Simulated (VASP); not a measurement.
Runs of VASP 6.6.1 on V. Symmetry: Im-3m, No. 229, cubic system. Conventional cell: a = 3.029 Å, b = 3.029 Å, c = 3.029 Å, α = 90.00°, β = 90.00°, γ = 90.00°. Around V (site symmetry m-3m) lie 8 V at 2.62 Å. 

```csv
task,level,potentials or basis,spin,U,cell,cutoff (eV),smearing,LDAUTYPE,hund's J,other keys,gap on the mesh (eV),pressure (GPa),moment (μB)
density of states,r2SCAN+U,"VASP PAW PBE potentials, release 64 (V_sv)","collinear, random start",V d U = 4.5 eV,as given,450,tetrahedron,-,-,NELMIN = 8; LREAL = Auto; ENCUT = 450,none,34.4,1.75
electric field gradients,LDA+U,"VASP PAW LDA potentials, release 64 (V_sv)","collinear, random start","V d U = 3 eV, J = 0.5 eV",volume scaled by 1.08,520,tetrahedron,2,0.5,NBANDS = 10,none,-19.7,0.70
single point,PBE,"VASP PAW PBE potentials, release 64 (V_sv)","collinear, ferromagnetic start",-,as given,520,gaussian 0.02 eV,-,-,-,none,-5.2,(a)
electric field gradients,PBEsol+U,"VASP PAW PBE potentials, release 64 (V)","collinear, ferromagnetic start","V d U = 6 eV, J = 1.0 eV",as given,500,tetrahedron,2,1,-,none,29.6,2.05
```

Alike in all rows: k mesh 12 × 12 × 12.

Estimate the missing entries.

(a) 0.12.

Caveats: the U is typed as a test and isn't derived for this compound (some runs); tetrahedron occupations give inexact forces and stress in metals (some runs); the pressure on the cell as given is tens of GPa (some runs); the PAW data sets were made with another functional, which shifts forces and pressure a little (some runs).

A gap of «none» marks a metal or a gap under the smearing width.

The runs don't all hold the same shells in valence.

Run times: 4 timed runs behind this took 29 s to 2.8 min of wall time each, on one MPI rank of Intel Xeon Platinum 8259CL (Skylake/Cascade Lake). For example: PBE single point, 37 s. Launch command: `mpirun -np 1 vasp_std > vasp.out`. The hosts were shared with other jobs.
